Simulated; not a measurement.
**BaAg2SnSe4: the band gap up the ladder of functionals**

An exercise on one series of results from a longer session: the logs are not shown, and one member is left open.

The runs shown are made with an electronic-structure code. PAW datasets, plane waves. (Simulation; spin polarisation is off.)

## The cell

The cell was relaxed beforehand with r2SCAN.

Space group I222 (No. 23), orthorhombic; a = 7.143 Å, b = 7.588 Å, c = 8.449 Å in the conventional setting, 28.62 Å³ an atom. Around Ba lie 8 Se at 3.45–3.46 Å; around Ag lie 2 Se at 2.57 Å; around Sn lie 4 Se at 2.54 Å; around Se lie 1 Sn at 2.54 Å and 1 Ag at 2.57 Å and 2 Ba at 3.45–3.46 Å.

Coordinates:

```cif
data_structure
_symmetry_space_group_name_H-M 'I222'
_symmetry_Int_Tables_number 23
_cell_length_a 7.1427
_cell_length_b 7.5885
_cell_length_c 8.4486
_cell_angle_alpha 90.000
_cell_angle_beta 90.000
_cell_angle_gamma 90.000
_cell_volume 457.93
loop_
_atom_site_label
_atom_site_type_symbol
_atom_site_symmetry_multiplicity
_atom_site_Wyckoff_symbol
_atom_site_fract_x
_atom_site_fract_y
_atom_site_fract_z
_atom_site_occupancy
Ba1 Ba 2 a 0.00000 0.00000 0.00000 1
Ag1 Ag 4 j 0.00000 0.50000 0.17738 1
Sn1 Sn 2 c 0.00000 0.00000 0.50000 1
Se1 Se 8 k 0.20542 0.19382 0.32657 1
```

Set-up of the first run:

Contents of input.yaml:

```yaml
crystal:
  lattice:
    - [-3.5713287272, 3.7942262307, 4.2242798701]
    - [3.5713287272, -3.7942262307, 4.2242798701]
    - [3.5713287272, 3.7942262307, -4.2242798701]
  atoms:
    - { symbol: Ba, position: [0.0, 0.0, 0.0] }
    - { symbol: Ag, position: [0.6773753663, 0.1773753663, 0.5] }
    - { symbol: Ag, position: [0.3226246337, 0.8226246337, 0.5] }
    - { symbol: Sn, position: [0.5, 0.5, 0.0] }
    - { symbol: Se, position: [0.5203908143, 0.5319872685, 0.3992455334] }
    - { symbol: Se, position: [0.1327417351, 0.121145281, 0.6007544666] }
    - { symbol: Se, position: [0.4796091857, 0.878854719, 0.0115964541] }
    - { symbol: Se, position: [0.8672582649, 0.4680127315, 0.9884035459] }
kpoints:
  mp_grid: { grid: [6, 6, 6] }
  band_path:
    path:
      - [[0.0, 0.0, 0.0], [0.5, 0.5, -0.5], [0.428687550602, 0.571312449398, -0.428687550602]]
      - [[-0.428687550602, 0.428687550602, 0.428687550602], [0.0, 0.0, 0.0], [0.451688476561, -0.451688476561, 0.451688476561]]
      - [[0.548311523439, 0.451688476561, -0.451688476561], [0.5, 0.5, -0.5]]
      - [[0.0, 0.0, 0.0], [0.0, 0.5, 0.0], [0.25, 0.25, 0.25], [0.5, 0.0, 0.0], [0.0, 0.0, 0.0], [0.0, 0.0, 0.5], [0.25, 0.25, 0.25]]
    npoints: 10
hamiltonian:
  xc: pbe
scf:
  occupations: { method: fermi_dirac, width: 0.02 }
  n_extra_bands: 6
output:
  forces: true
  stress: true
  eigenvalues: true
```

Among the steps run: PBE band path; Single point with r2SCAN; HSE06; Single point with PBE+SOC; PBE0.

One of the session's tables, all rows but one given; the rest of the session is left out.

| level | gap (eV) |
| --- | --- |
| PBE | 0.18 |
| r2SCAN | 0.52 |
| HSE06 | ? |
| PBE+SOC | 0.18 |
| PBE0 | 1.59 |

**Question.** Estimate the row for HSE06.

As computed: gap (eV): 0.97. In the column «gap (eV)» it lies between r2SCAN (0.52) and PBE0 (1.59).

Meshes: PBE 6×6×6, r2SCAN 6×6×6, HSE06 4×4×4, PBE+SOC 6×6×6, PBE0 4×4×4

PBE gives the least gap, 0.18 eV, and PBE0 the largest, 1.59 eV. PBE reaches 18 % of the HSE06 value, and r2SCAN 53 %. PBE0 lies 0.62 eV above HSE06, which differs from it by screening the long-range exchange.

Limits of these values: Warnings in the runs' records: stress exchange threshold loose, stress scf threshold loose.
